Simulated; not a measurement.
LiC2N3: do the settings matter for the field gradients?

Cell: a computed structure from the Materials Project (it need not be an observed phase).

Space group P2/c (No. 13); a = 5.3696, b = 5.3165, c = 11.9436 Å, β = 101.34°.

| site | Wyckoff | site symmetry | x | y | z |
| --- | --- | --- | --- | --- | --- |
| Li1 | 2c | -1 | 0.0000 | 0.5000 | 0.5000 |
| Li3 | 2e | 2 | 0.0000 | 0.4133 | 0.7500 |
| C5 | 4g | 1 | 0.5443 | 0.2980 | 0.1097 |
| C9 | 4g | 1 | 0.2410 | 0.0030 | 0.6168 |
| N13 | 4g | 1 | 0.2511 | 0.6113 | 0.8758 |
| N17 | 4g | 1 | 0.3108 | 0.2192 | 0.0894 |
| N21 | 4g | 1 | 0.1570 | 0.1990 | 0.6374 |

One atom of each set is listed.

Reference run. Computed with an electronic-structure code: DFT, PBE, plane waves and PAW, scalar-relativistic, 420 eV cutoff, Γ-centred 5×5×3 k-points, Fermi–Dirac smearing 0.02 eV.

(1) The input is changed as follows: `scf.convergence.dr2_threshold`: not typed → 0.0001; `hamiltonian.xc`: pbe → revpbe; `basis.xc_grid`: not typed → 3. What happens to V_zz (10²¹ V/m²) and η?

## Answers

(1) 

```csv
site,V_zz reference,η reference,V_zz changed,η changed
Li1,-0.050,0.11,-0.049,0.11
Li3,-0.089,0.07,-0.088,0.07
C5,-2.48,0.11,-2.45,0.11
C9,-2.42,0.09,-2.39,0.09
N13,-3.08,0.89,-2.98,0.92
N17,7.87,0.39,7.93,0.39
N21,-3.20,0.83,-3.10,0.86
```

The largest change of V_zz is on N13, from -3.08 to -2.98. In per cent, |V_zz| changes by -1 on C, -3 to +1 on N (all sites that start above 0.5). SCF iterations: 8 and 6. New warnings: force scf threshold loose, stress scf threshold loose. In the changed run the SCF threshold is loose, yet the gradients stay close to the reference.

On the reference run: The largest force is 0.4 eV/Å, so the atoms aren't at the calculated equilibrium and relaxing them would move these values. With these PAW files V_zz is typically within 2 to 3 % of all-electron values, but misses above 10 % occur on Li.

Timing: of two timed runs behind this (inputs of 24 atoms), the shorter took 29 s of wall time and the longer 36 s, on one thread of Intel Xeon 6975P-C (Granite Rapids). Launch command: `dft run input.yaml --threads 1 --pin off --max-ram 2560MiB --backend cpu --events-out ev --progress --plain --runs-dir out`. The hosts were shared, so the times are rough. The program was a development build.
